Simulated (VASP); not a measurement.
The system is YHg.

```
Hg Y
1.0
     3.68000    0.00000    0.00000
     0.00000    3.68000    0.00000
     0.00000    0.00000    3.68000
Hg Y
1 1
Cartesian
  0.0000 0.0000 0.0000
  1.8400 1.8400 1.8400
```

```yaml
Program: VASP 6.6.1
Task: relaxation of cell and atoms
Functional: optB88-vdW
Potentials_or_basis: VASP PAW PBE potentials, release 64 (Hg, Y_sv)
Cutoff: 600 eV
k_mesh: 7 × 7 × 7
Occupations: fermi-dirac, width 0.05 eV
Spin: no spin polarisation
```

At the start: pressure 1.5 GPa; volume 24.92 Å³/atom.

Task: How do energy, volume and symmetry change on relaxing?

Result: Over 3 steps the energy falls by 2.4 meV/atom and the volume is 25.44 Å³/atom (+2.1 %); space group Pm-3m (No. 221, to 0.05 Å).

The path:
```csv
step,energy change (eV),largest force (eV/Å),pressure (GPa),volume (Å³)
1,0.0000,0.0000,1.54,49.84
2,-0.0027,0.0000,-0.95,51.58
3,-0.0049,0.0000,0.00,50.87
```

Final structure:
```cif
data_structure
_symmetry_space_group_name_H-M 'P 1'
_symmetry_Int_Tables_number 1
_cell_length_a 3.7053
_cell_length_b 3.7053
_cell_length_c 3.7053
_cell_angle_alpha 90.000
_cell_angle_beta 90.000
_cell_angle_gamma 90.000
_cell_volume 50.87
loop_
_atom_site_label
_atom_site_type_symbol
_atom_site_fract_x
_atom_site_fract_y
_atom_site_fract_z
_atom_site_occupancy
Hg1 Hg 0.00000 0.00000 0.00000 1
Y1 Y 0.50000 0.50000 0.50000 1
```

Caveat: the PAW data sets were made with another functional, which shifts forces and pressure a little.

Cost: the optB88-vdW cell relaxation behind this (2 atoms in its input) needed 77 s of wall time on one MPI rank of AMD EPYC 9R45 (Zen 5). The command was `mpirun -np 1 vasp_std > vasp.out`. The host was shared with other jobs, which can slow a run.
